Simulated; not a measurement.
A series in volume scale on CuNiPd

Free energy against uniform scaling of the volume at fixed shape and fractions; periodic cell, basis, potentials, k mesh and filling as listed. The results are calculated, by an electronic-structure code.

The cell before it is scaled or strained (space group P3m1, No. 156):
```
CuNiPd
1.0
      2.6592     0.0000     0.0000
     -1.3296     2.3029     0.0000
      0.0000     0.0000     6.3528
Cu Ni Pd
1 1 1
Direct
  0.00000 0.00000 0.01273
  0.66667 0.33333 0.32227
  0.33333 0.66667 0.66499
```

Settings of every row: functional PBEsol; dispersion none; potentials PAW; wave cutoff 470 eV; density cutoff 1880 eV; k mesh 12x12x5; k shift 0x0x0; occupations fermi dirac; smearing width 0.1 eV; spin collinear.

Limits: coarse k mesh, up to 40 meV an atom off; the cell comes from a prototype or a list of computed structures and needn't be the stable phase; with one magnetic atom in the cell only parallel moments are possible.

```
row  volume scale  V (Å³/atom)  pressure (GPa)  energy above lowest point (meV/atom)
  1          0.94        12.19            1.43                                     0
  2          0.96       12.449           -2.59                                     1
  3          0.98       12.709           -6.13                                   8.1
  4             1       12.968               ?                                     ?
  5          1.02       13.227          -11.95                                  37.8
  6          1.04       13.487          -14.33                                  59.1
  7          1.06       13.746          -16.41                                    84
```

Question: what pressure and energy above lowest point should row 4 give?

Worked fit of pressure. Take u = (V_r/V)^(2/3) − 1 with V_r = 12.968 Å³ an atom, which is twice the finite (Eulerian) strain; such expansions in the strain, on which the Birch-Murnaghan equation of state is built, carry the rest volume and the bulk modulus. The shown rows have u = 0.04211, 0.0276, 0.01354, -0.0131, -0.02582, -0.0381. Least squares give pressure = −9.23 + 217.79 × u + 803.4 × u² + 857 × u³ GPa; a parabola predicts inner rows, each left out in turn, worse (root mean square 0.019 against 0.0047 GPa). All shown rows lie on it to the printed digit. The pressure vanishes at u = 0.0371, or V = 12.28 Å³ an atom, and there the bulk modulus at fixed shape and fractions is B = −V dP/dV = (2/3)(1 + u) dP/du = 194 GPa. Letting shape and atoms relax would as a rule lower it, by much in layered, chain or molecular crystals. The withheld row has u = 0, so the fit gives −9.23 + 217.79 × (0) + 803.4 × (0)² + 857 × (0)³ = -9.23 GPa.

The calculation gave -9.23 GPa. The fit meets it to the printed digit.

Worked fit of energy above lowest point. Take u = (V_r/V)^(2/3) − 1 with V_r = 12.968 Å³ an atom, which is twice the finite (Eulerian) strain; such expansions in the strain, on which the Birch-Murnaghan equation of state is built, carry the rest volume and the bulk modulus. The shown rows have u = 0.04211, 0.0276, 0.01354, -0.0131, -0.02582, -0.0381. Least squares give energy above lowest point = 20.6 − 1121.2 × u + 14607 × u² + 9547 × u³ meV/atom; a parabola predicts inner rows, each left out in turn, worse (root mean square 0.23 against 0.049 meV/atom). All shown rows lie on it to the printed digit. Its lowest point lies at u = 0.0370, or V = 12.28 Å³ an atom, and the curvature there gives the bulk modulus at fixed shape and fractions, B = (4/9)(1 + u)² E″(u)/V = 195 GPa. Letting shape and atoms relax would as a rule lower it, by much in layered, chain or molecular crystals. The withheld row has u = 0, so the fit gives 20.6 − 1121.2 × (0) + 14607 × (0)² + 9547 × (0)³ = 20.6 meV/atom.

The calculation gave 20.6 meV/atom. The fit meets it to the printed digit.

Timing: 7 timed runs behind this (inputs of 3 atoms) took 35 to 45 s of wall time each (median 39 s), on one thread of Arm Neoverse V2. The hosts were shared, and the program was a development build.
